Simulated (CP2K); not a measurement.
TiSeS under changes of volume

One of the cells (21.715 Å³/atom); the others are scaled copies at fixed shape and fractional positions:

```
Se Ti S
1.0
     3.48827    0.00000    0.00000
    -1.74413    3.02093    0.00000
     0.00000    0.00000    6.18189
Se Ti S
1 1 1
Cartesian
  1.7441 1.0070 1.5035
  0.0000 2.0140 6.0952
  0.0000 0.0000 4.7651
```

The cell comes from a database or a generator and needn't be the stable form of this composition.

* Program: CP2K 2026.2
* Functional: PBEsol
* Potentials or basis: POTENTIAL_UZH Se GTH-PBE-q6, Ti GTH-PBE-q12, S GTH-PBE-q6; TZVP-MOLOPT-PBE-GTH basis
* Density cutoff: 6123 eV
* k mesh: 9 × 9 × 5
* Occupations: fermi-dirac, width 0.05 eV
* Spin: no spin polarisation

| volume (Å³/atom) | energy over the lowest point (meV/atom) | pressure (GPa) | largest force (eV/Å) |
| --- | --- | --- | --- |
| 20.412 | 9.95 | 3.9 | 0.972 |
| 20.846 | 2.24 | 1.8 | 0.707 |
| 21.280 | 0.00 | -0.1 | 0.461 |
| 21.715 | 2.69 | -1.8 | 0.232 |
| 22.149 | 9.82 | -3.4 | 0.215 |
| 22.583 | ? | ? | ? |
| 23.017 | 35.66 | -6.0 | 0.581 |

Question: What does the run at 22.583 Å³/atom give?

Answer: Energy over the lowest point 20.95 meV/atom; pressure -4.8 GPa; largest force 0.400 eV/Å.

Worked out: A Birch-Murnaghan fit of order 3 (a polynomial in V^(-2/3)) to the other rows has its minimum at 21.25 Å³/atom with B0 = V·E''(V) = 89 GPa and B' = 4.1 at fixed shape and positions, which overstates the stiffness. It gives 20.94 meV/atom at 22.583 Å³/atom, against the run's 20.95, and -dE/dV = -4.8 GPa, against -4.8.

Energies are extrapolated to zero smearing.

Caveats: the potentials were made for another functional, which shifts forces and pressure; this functional lacks dispersion, which binds the layers, so the pressure and a relaxed spacing across them are unreliable; the basis of atomic orbitals isn't converged, which shifts pressures, moduli and gaps.

Timing: 7 timed runs behind this (PBEsol single point; inputs of 3 atoms) needed 28 to 40 s of wall time each (median 33 s), on one thread of Arm Neoverse V1. Launch command: `OMP_NUM_THREADS=1 cp2k.psmp -i tises_eos.inp -o tises_eos.out`. The hosts were shared with other jobs, which can slow a run.
